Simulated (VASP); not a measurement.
A calculation with VASP 6.6.1 of MnPd (ASE script, structure typed inline):

run.py

```python
from ase import Atoms
from ase.calculators.vasp import Vasp
from ase.dft.bandgap import bandgap

atoms = Atoms(
    ['Pd', 'Mn'],
    cell=[[2.877, 0.0, 0.0], [0.0, 2.877, 0.0], [0.0, 0.0, 3.585]],
    scaled_positions=[[0.5, 0.5, 0.5], [0.0, 0.0, 0.0]],
    pbc=True,
)
atoms.set_initial_magnetic_moments([0.0, 4.0])
calc = Vasp(
    directory='calc',
    xc='pbe',
    pp='PBE',
    setups={'base': 'minimal', 'Pd': '_GW', 'Mn': '_GW'},
    prec='Accurate',
    encut=550,
    ediff=1e-06,
    ismear=0,
    sigma=0.05,
    lreal=False,
    lasph=True,
    nelm=150,
    algo='Normal',
    isif=2,
    lwave=False,
    lcharg=False,
    ispin=2,
    lorbit=11,
    lmaxmix=4,
    kpts=[9, 9, 8],
    gamma=True,
    nbands=20,
)
atoms.calc = calc

print('energy (eV):', atoms.get_potential_energy())
print('free energy (eV):', atoms.get_potential_energy(force_consistent=True))
print('forces (eV/A):')
print(atoms.get_forces())
print('stress (eV/A^3, Voigt):', atoms.get_stress())
print('Fermi level (eV):', calc.get_fermi_level())
print('moment (muB):', atoms.get_magnetic_moment())
print('site moments (muB):', atoms.get_magnetic_moments())
gap, top, bottom = bandgap(calc)
print('band gap (eV):', gap, 'from (spin, k, band)', top, 'to', bottom)
```

Potentials or basis: VASP PAW PBE potentials, release 64 (Pd_GW, Mn_GW).

Command:

```console
$ python run.py
```

Question: Write the same calculation in another form: native input, structure from a POSCAR.

Answer: As run:

The input INCAR:

```
  ALGO = Fast
  EDIFF = 1E-6
  ENCUT = 550
  GGA = PE
  ISIF = 2
  ISMEAR = 0
  ISPIN = 2
  LASPH = True
  LCHARG = False
  LMAXMIX = 4
  LORBIT = 11
  LREAL = False
  LWAVE = False
  MAGMOM = 0 4
  NBANDS = 20
  NELM = 120
  PREC = Accurate
  SIGMA = 0.05
```

Contents of KPOINTS:

```
k-points
0
Gamma
  9 9 8
```

The input POSCAR:

```
MnPd
1.0
    2.8770000000      0.0000000000      0.0000000000
    0.0000000000      2.8770000000      0.0000000000
    0.0000000000      0.0000000000      3.5850000000
Pd Mn
1 1
Direct
    0.5000000000      0.5000000000      0.5000000000
    0.0000000000      0.0000000000      0.0000000000
```

Potentials or basis: VASP PAW PBE potentials, release 64 (Pd_GW, Mn_GW).

Command:

```bash
$ cat potpaw_PBE.64/Pd_GW/POTCAR potpaw_PBE.64/Mn_GW/POTCAR > POTCAR
$ mpirun -np 1 vasp_std > vasp.out
```

Both were run:

|  | ASE script, structure typed inline | native input, structure from a POSCAR |
| --- | --- | --- |
| Pressure | 2.3 GPa | 2.4 GPa |
| Band gap on the k mesh | none (metal or under the smearing width) | none (metal or under the smearing width) |
| Net moment | 4.37 μB per cell | 4.37 μB per cell |
| Site moments | Pd +0.31; Mn +3.92 μB | Pd +0.31; Mn +3.92 μB |
| Valence electrons inside the program's atomic spheres | Pd 9.54; Mn 5.79 | Pd 9.54; Mn 5.79 |

Keys that steer only the numerical path or the files written may differ.

Timing: of two timed runs behind this (PBE single point; inputs of 2 atoms), the shorter took 60 s of wall time and the longer 62 s, on one MPI rank of AMD EPYC 9R45 (Zen 5). The hosts were shared, so the times are rough.
